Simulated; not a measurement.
**Field gradients of Ga2Se3 from run to run**

Cell of run 1: an entry of the Crystallography Open Database (COD), atoms as given.

Space group Cc (No. 9); a = 6.6600, b = 11.6500, c = 6.6600 Å, β = 108.12°.

```csv
site,Wyckoff,site symmetry,x,y,z
Ga1,4a,1,0.5301,0.2568,0.0033
Ga3,4a,1,0.5000,0.9202,0.0000
Se5,4a,1,0.6411,0.7428,0.8927
Se7,4a,1,0.6678,0.0818,0.8884
Se9,4a,1,0.1312,0.9207,0.8632
```

One atom of each set is listed; the run and its k-mesh use a cell of 10 atoms with edges of 6.71, 6.71, 6.66 Å.

Relaxed positions (PBE, cell held):

Ga1 (0.5298, 0.2524, 0.0048)
Ga3 (0.4996, 0.9144, 0.0017)
Se5 (0.6396, 0.7362, 0.8940)
Se7 (0.6722, 0.0783, 0.8880)
Se9 (0.1290, 0.9199, 0.8591)

All runs are DFT with the program (plane waves and PAW, scalar-relativistic unless spin–orbit coupling is named, Γ-centred meshes, Fermi–Dirac smearing where given) in this cell.

Run 1: PBE, atoms as given; 420 eV, 8×8×7 k-points, smearing 0.02 eV.
Run 2: PBE, atoms relaxed; 420 eV, 8×8×7 k-points, smearing 0.02 eV.
Run 3: r2SCAN, at the relaxed atoms; 500 eV, 8×8×7 k-points, smearing 0.02 eV.
Run 4: PBE with spin–orbit coupling, at the relaxed atoms; 420 eV, 8×8×7 k-points, smearing 0.02 eV.
Run 5: LDA, at the relaxed atoms; 420 eV, 8×8×7 k-points, smearing 0.02 eV.
Run 6: PBEsol, at the relaxed atoms; 420 eV, 8×8×7 k-points, smearing 0.02 eV.

```json
{"run": "1", "Ga1 V_zz (η)": "-5.53 (0.19)", "Ga3 V_zz (η)": "-5.08 (0.19)", "Se5 V_zz (η)": "-18.99 (0.06)", "Se7 V_zz (η)": "-16.88 (0.07)", "Se9 V_zz (η)": "-32.8 (0.44)"}
{"run": "2", "Ga1 V_zz (η)": "?", "Ga3 V_zz (η)": "?", "Se5 V_zz (η)": "?", "Se7 V_zz (η)": "?", "Se9 V_zz (η)": "?"}
{"run": "3", "Ga1 V_zz (η)": "-4.66 (0.34)", "Ga3 V_zz (η)": "-5.32 (0.18)", "Se5 V_zz (η)": "-18.02 (0.07)", "Se7 V_zz (η)": "-16.36 (0.03)", "Se9 V_zz (η)": "-34.5 (0.38)"}
{"run": "4", "Ga1 V_zz (η)": "-4.46 (0.36)", "Ga3 V_zz (η)": "-5.09 (0.18)", "Se5 V_zz (η)": "-17.44 (0.07)", "Se7 V_zz (η)": "-15.93 (0.03)", "Se9 V_zz (η)": "-33.8 (0.37)"}
{"run": "5", "Ga1 V_zz (η)": "-4.41 (0.37)", "Ga3 V_zz (η)": "-5.02 (0.18)", "Se5 V_zz (η)": "-17.19 (0.07)", "Se7 V_zz (η)": "-15.74 (0.03)", "Se9 V_zz (η)": "-33.6 (0.36)"}
{"run": "6", "Ga1 V_zz (η)": "-4.41 (0.36)", "Ga3 V_zz (η)": "-5.04 (0.18)", "Se5 V_zz (η)": "-17.05 (0.07)", "Se7 V_zz (η)": "-15.61 (0.03)", "Se9 V_zz (η)": "-33.0 (0.36)"}
```

V_zz in 10²¹ V/m².

Task: Estimate the row of run 2.

Result: Ga1: -4.47 (0.36); Ga3: -5.10 (0.18); Se5: -17.42 (0.07); Se7: -15.92 (0.03); Se9: -33.8 (0.37). It lies nearest to run 4, from whose tensors on these sites it differs by 0.04 at most (largest principal value of the difference, on Se9). Taken one at a time, the positions of the atoms (as given or relaxed) move the tensors on these sites by up to 2.29 (largest principal value of the change, on Se5), the functional (between the two that differ most) by 1.51 (Se9), spin–orbit coupling by 0.04 (Se9). On Ga3 V_xx and V_yy change places between runs (or their axes turn by over 50°), so η hides a larger change.

In runs 1, 3, 5 the atoms aren't at the calculated equilibrium (largest force 0.49, 0.37, 0.30 eV/Å).

Timing: 6 timed runs behind this (inputs of 10 atoms) needed 50 s to 7.8 min of wall time each (median 77 s), on 4 threads of AMD EPYC 9R14 (Zen 4). Launch command: `dft run input.yaml --threads 4 --pin off --max-ram 8192MiB --backend cpu --events-out ev --progress --plain --runs-dir out`. The hosts were shared, so the times are rough. The program was a development build.
